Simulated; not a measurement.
ZrO2, space group Pca2_1, an SCF with some post-processing

Computed with the Python package of the program (0.2.0).

The script reads `zro2.cif`:
```cif
data_ZrO2
_cell_length_a 5.260000
_cell_length_b 5.068000
_cell_length_c 5.077000
_cell_angle_alpha 90.00000
_cell_angle_beta 90.00000
_cell_angle_gamma 90.00000
_symmetry_space_group_name_H-M 'P 1'
_symmetry_Int_Tables_number 1
loop_
_symmetry_equiv_pos_as_xyz
'x, y, z'
loop_
_atom_site_label
_atom_site_type_symbol
_atom_site_fract_x
_atom_site_fract_y
_atom_site_fract_z
Zr1 Zr    0.970000    0.733000    0.750000
Zr2 Zr    0.030000    0.267000    0.250000
Zr3 Zr    0.470000    0.267000    0.750000
Zr4 Zr    0.530000    0.733000    0.250000
O5 O    0.639000    0.932000    0.894000
O6 O    0.361000    0.068000    0.394000
O7 O    0.139000    0.068000    0.894000
O8 O    0.861000    0.932000    0.394000
O9 O    0.771000    0.463000    0.000000
O10 O    0.229000    0.537000    0.500000
O11 O    0.271000    0.537000    0.000000
O12 O    0.729000    0.463000    0.500000
```

Notebook, run cell by cell (the value of a cell's last expression is shown):

In [1]:
```python
from pathlib import Path

import dft as az
from ase.data import atomic_numbers
from ase.io import read
from ase.io.cube import read_cube_data
from ase.units import Bohr
import numpy as np
from pymatgen.core import Structure
import spglib
```

In [2]:
```python
params = {
    'occupations': 'fixed',
    'xc': 'pbesol',
    'kgrid': (4, 4, 4),
}
```

In [3]:
```python
atoms = read('zro2.cif')
structure = az.Crystal.from_ase(atoms)
```

In [4]:
```python
setup = structure.calculation()
setup = setup.occupations(params['occupations'])
setup = setup.pseudopotentials('paw')
setup = setup.functional(params['xc'])
setup = setup.kpoints(*params['kgrid'])
setup = setup.density()
setup = setup.output_files(volumetric_format='cube')
setup = setup.band_densities([('v1', 'v1'), ('c1', 'c1')])
done = setup.run(threads=1, backend='cpu')
report = done.report

report['n_kpoints'], report['n_symmetry_ops'], report['n_pw']
```
```text
DeckWarning: basis.ecutwfc = 420 eV, auto-derived from the records' recommended cutoffs: set by Zr (normal level)
```
Out [4]:
```text
(27, 4, 2629)
```

In [5]:
```python
done.unlabelled_reasons
```
Out [5]:
```text
['no_forces']
```

In [6]:
```python
print(f'free energy      {report["free_energy_ev"]:.5f} eV')
print(f'per atom         {report["free_energy_ev"] / len(done.lattice.sites):.5f} eV')
print(f'SCF iterations   {report["n_iterations"]}  (converged: {report["converged"]})')
```
```text
free energy      -21022.85937 eV
per atom         -1751.90495 eV
SCF iterations   7  (converged: True)
```

In [7]:
```python
folder = Path(done.write_results('cubes'))
print('\n'.join((folder / 'rho.cube').read_text().splitlines()[: 6 + 6]))
values, cube_atoms = read_cube_data(str(folder / 'rho.cube'))
print('electrons from the file:', round(values.mean() * cube_atoms.get_volume() / Bohr ** 3, 3))
```
```text
dft rho
values in e/bohr^3 (x slowest, z fastest)
   12    0.000000    0.000000    0.000000
   36    0.276110    0.000000    0.000000
   36    0.000000    0.266031    0.000000
   36    0.000000    0.000000    0.266504
   40   40.000000    9.641761    7.020038    7.195605
   40   40.000000    0.298199    2.557094    2.398535
   40   40.000000    4.671781    2.557094    7.195605
   40   40.000000    5.268178    7.020038    2.398535
    8    8.000000    6.351634    8.925887    8.577161
    8    8.000000    3.588325    0.651245    3.780091
electrons from the file: 96.0
```

In [8]:
```python
final = Structure(done.lattice.cell_ang, [s.symbol for s in done.lattice.sites], [s.position_frac for s in done.lattice.sites])
for index, (site, neighbours) in enumerate(zip(final, final.get_all_neighbors(5.5))):
    first = min(n.nn_distance for n in neighbours)
    shell = [n for n in neighbours if n.nn_distance < 1.1 * first]
    mean = sum(n.nn_distance for n in shell) / len(shell)
    print(f'atom {index} {site.specie.symbol}: {len(shell)} neighbours within 1.1 of the shortest distance, mean {mean:.3f} A')
```
```text
atom 0 Zr: 6 neighbours within 1.1 of the shortest distance, mean 2.141 A
atom 1 Zr: 6 neighbours within 1.1 of the shortest distance, mean 2.141 A
atom 2 Zr: 6 neighbours within 1.1 of the shortest distance, mean 2.141 A
atom 3 Zr: 6 neighbours within 1.1 of the shortest distance, mean 2.141 A
atom 4 O: 3 neighbours within 1.1 of the shortest distance, mean 2.113 A
atom 5 O: 3 neighbours within 1.1 of the shortest distance, mean 2.113 A
atom 6 O: 3 neighbours within 1.1 of the shortest distance, mean 2.113 A
atom 7 O: 3 neighbours within 1.1 of the shortest distance, mean 2.113 A
atom 8 O: 4 neighbours within 1.1 of the shortest distance, mean 2.191 A
atom 9 O: 4 neighbours within 1.1 of the shortest distance, mean 2.191 A
atom 10 O: 4 neighbours within 1.1 of the shortest distance, mean 2.191 A
atom 11 O: 4 neighbours within 1.1 of the shortest distance, mean 2.191 A
```

In [9]:
```python
spg_cell = (done.lattice.cell_ang, [s.position_frac for s in done.lattice.sites], [atomic_numbers[s.symbol] for s in done.lattice.sites])
for tolerance in (1e-5, 1e-3, 1e-1):
    print(f'symprec {tolerance:g} A: {spglib.get_spacegroup(spg_cell, symprec=tolerance)}')
print('operations used by the run:', report['n_symmetry_ops'])

for name, window in zip(('top filled band', 'lowest empty band'), done.band_densities().windows):
    field = window.outcome.density.channels[0].density_e_per_ang3
    ratio = field.mean() ** 2 / np.mean(field ** 2)
    print(f'{name}: band {window.window.first}, participation ratio {ratio:.3f} of the cell')
```
```text
symprec 1e-05 A: Pca2_1 (29)
symprec 0.001 A: Pca2_1 (29)
symprec 0.1 A: Pca2_1 (29)
operations used by the run: 4
top filled band: band 48, participation ratio 0.090 of the cell
lowest empty band: band 49, participation ratio 0.361 of the cell
```

Absolute energies stand on the zero of these potentials, so only differences at equal settings mean something. The run is spin-unpolarised. Grid values close to the nuclei reflect the PAW or pseudopotential construction, not the all-electron fields. The structure is a deposited one; some such entries were measured under pressure or heat, so a shift against it needn't be the functional's error alone. Gaps and levels are Kohn-Sham values on a finite set of k-points, without spin-orbit coupling. Warnings are shown shortened and without file and line. The whole script took 11 s on 1 thread of Intel(R) Xeon(R) 6975P-C (Granite Rapids), on a shared host, peak memory 0.55 GiB.
